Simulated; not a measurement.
Trial inputs on C

All trials start from this input:

```yaml
crystal:
  lattice:
    - [2.4561701622, 0.0, 0.0]
    - [-1.2280850811, 2.1271057565, 0.0]
    - [0.0, 0.0, 8.52380336]
  atoms:
    - { symbol: C, position: [0.33333333, 0.66666667, 0.0] }
    - { symbol: C, position: [0.66666667, 0.33333333, 0.0] }
basis:
  ecutwfc: 420
kpoints:
  mp_grid: { grid: [6, 6, 2] }
hamiltonian:
  xc: pbe
scf:
  occupations: { method: gaussian, width: 0.1 }
output:
  forces: true
  stress: true
  eigenvalues: true
```

Command:

```bash
dft run input.yaml --threads 1 --pin off --max-ram 1331MiB --backend cpu --events-out ev --progress --plain --runs-dir out
```

The run converges in 6 SCF iterations on 14 irreducible k-points: pressure 1.54 GPa, no gap.

Settings here are deliberately varied, not converged. Each trial's input is given as a difference from the reference's; energies are extrapolated to zero smearing where there is one, and pressure is positive in compression. Charged cells sit in a uniform background, and their pressures hang on that convention.

Trial 1:

```diff
 hamiltonian:
-  xc: pbe
+  xc: pbesol
 scf:
-  occupations: { method: gaussian, width: 0.1 }
+  occupations: { method: tetrahedron }
 output:
-  eigenvalues: true
+  eigenvalues: false
```

What does the program give?

The run converges in 5 SCF iterations on 14 irreducible k-points: pressure 0.51 GPa. It warns that forces and stress under tetrahedra may miss the energy's slope.

Trial 2:

```diff
+total_charge: 12
 scf:
+  mixing: { preconditioner: resta }
+  initial_density: { chi_scale: 0, normalization: atom }
+  max_iter: 61
 output:
-  forces: true
-  stress: true
+  forces: false
+  stress: false
+accuracy: low
```

What does the program give?

The program refuses the input:

```text
Error: inconsistent input (total_charge): 12 leaves -4.000 electrons of the 8 valence electrons — a charged cell must keep at least one electron
```

Next try, with these keys changed back:

```diff
-total_charge: 12
```

The run converges in 6 SCF iterations on 14 irreducible k-points: energy 0.01 meV per atom above the reference, no gap.

Trial 3:

```diff
 basis:
-  ecutwfc: 420
+  ecutwfc: "23 Ha"
 hamiltonian:
-  xc: pbe
+  xc: pbesol
```

What happens?

The run converges in 6 SCF iterations on 14 irreducible k-points: pressure 0.50 GPa, no gap.

Trial 4:

```diff
 basis:
-  ecutwfc: 420
+  ecutwfc: 260
 hamiltonian:
-  xc: pbe
+  xc: lda
+  dispersion: d3bj
```

What happens?

The run converges in 6 SCF iterations on 14 irreducible k-points: pressure 2.64 GPa, no gap. It warns that the cutoff lies under the recommended one, 420 eV for these potentials; that the dispersion damping is borrowed from another functional.

Trial 5 (volume scaled):

```diff
 crystal:
   lattice:
-    - [2.4561701622, 0.0, 0.0]
-    - [-1.2280850811, 2.1271057565, 0.0]
-    - [0.0, 0.0, 8.52380336]
+    - [2.4964424046, 0.0, 0.0]
+    - [-1.2482212023, 2.1619825415, 0.0]
+    - [0.0, 0.0, 8.6635626813]
 kpoints:
-  mp_grid: { grid: [6, 6, 2] }
+  mp_grid: { grid: [3, 3, 1] }
 hamiltonian:
-  xc: pbe
+  xc: lda
 scf:
+  n_extra_bands: 30
+  mixing: { ndim: 12 }
+  max_iter: 94
 output:
+  dos: { projected: true }
```

How does this run end?

The run converges in 6 SCF iterations on 3 irreducible k-points: pressure -5.39 GPa, no gap.

Trial 6:

```diff
 kpoints:
-  mp_grid: { grid: [6, 6, 2] }
+  mp_grid: { kspacing: 0.9 }
+relax:
+  adjacent_minimum: "off"
+  f_tol: 0.02
+  max_steps: 5
+magnetization:
+  spin_polarized: true
```

What does the program give?

The relaxation ends after 1 step and 7 SCF iterations, 0.00 meV per atom in free energy under its start, at 22.27 Å³/atom: energy 43.5 meV per atom below the reference, pressure 1.17 GPa, gap on the sampled k-points 4.07 eV (the reference is a metal, so it comes from the sampling or the changed settings), cell moment 0.00 μB. It warns that no starting moments were given; that the SCF threshold is loose for the stress.

Wall-clock times with 2 atoms in the input, where recorded: LDA single point, 1.9 s; PBE single point (2 runs), 1.9 to 2.3 s each; LDA+D3(BJ) single point, 2.1 s; PBEsol single point (2 runs), 1.4 to 4 s each; PBE relaxation, 3.2 s. They ran on one thread (processor not recorded). Each time covers all that its run computed. The program was a development build.
